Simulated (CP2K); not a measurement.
FeO (Wuestite) under changes of volume

One of the cells (10.013 Å³/atom); the others are scaled copies at fixed shape and fractional positions:

```
CELL_PARAMETERS angstrom
3.04820 0.00000 0.00000
1.52410 2.63982 0.00000
1.52410 0.87994 2.48884
ATOMIC_POSITIONS crystal
Fe 0.00000 0.00000 0.00000
O 0.50000 0.50000 0.50000
```

- Program: CP2K 2026.2
- Functional: PBEsol
- Potentials or basis: POTENTIAL_UZH Fe GTH-PBE-q16, O GTH-PBE-q6; TZVP-MOLOPT-PBE-GTH basis
- Density cutoff: 8163 eV
- k mesh: 11 × 11 × 11
- Occupations: fermi-dirac, width 0.05 eV
- Spin: collinear spin, ferromagnetic start
- Starting moments: [3.0, 0.0] μB

```tsv
volume (Å³/atom)	energy over the lowest point (meV/atom)	pressure (GPa)
9.413	3.01	4.8
9.613	0.00	0.2
9.813	2.44	-3.9
10.013	9.76	-7.6
10.214	?	?
10.414	37.02	-13.8
10.614	55.98	-16.3
```

Q: What does the run at 10.214 Å³/atom give?

A: Energy over the lowest point 21.45 meV/atom; pressure -10.9 GPa.

Worked out: A Birch-Murnaghan fit of order 3 (a polynomial in V^(-2/3)) to the other rows has its minimum at 9.62 Å³/atom with B0 = V·E''(V) = 210 GPa and B' = 4.6. It gives 21.48 meV/atom at 10.214 Å³/atom, against the run's 21.45, and -dE/dV = -11.0 GPa, against -10.9.

Energies are extrapolated to zero smearing.

Caveats: the potentials were made for another functional, which shifts forces and pressure; the basis of atomic orbitals isn't converged, which shifts pressures, moduli and gaps; a cell with one magnetic atom can't hold antiferromagnetic order, which such compounds often take.

Timing: 7 timed runs behind this (PBEsol single point; inputs of 2 atoms) took 2.7 to 2.9 min of wall time each (median 2.8 min), on one thread of Arm Neoverse V2. Launch command: `OMP_NUM_THREADS=1 cp2k.psmp -i feo_eos.inp -o feo_eos.out`. The hosts were shared with other jobs.
